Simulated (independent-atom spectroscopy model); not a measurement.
## Neutron scattering length density of ZrCl₂

Material: ZrCl₂, density 4.208 g/cm³ (from a cell in the Crystallography Open Database). Computed from tabulated neutron scattering lengths and cross sections; absorption goes as the wavelength, and magnetic scattering is left out.

Input settings:

```yaml
task: "neutron"
elements: ["Zr", "Cl"]
counts: [1, 2]
density: 4.208   # g/cm^3
wavelength: 6.0   # A
hydrogen: "none present"
```

Wavelength 6 Å.

```
Scattering length density                                : 4.11 × 10⁻⁶ Å⁻²
Critical q                                               : 0.0144 Å⁻¹
Absorption coefficient                                   : 3.50 cm⁻¹
Incoherent coefficient                                   : 0.166 cm⁻¹
N × coherent cross section (no crystal structure)        : 0.461 cm⁻¹
1/e length, absorption and incoherent                    : 2.72 mm
X-ray scattering length density at Cu Kα (rₑNΣf₁, Henke) : 32.8 × 10⁻⁶ Å⁻²
```
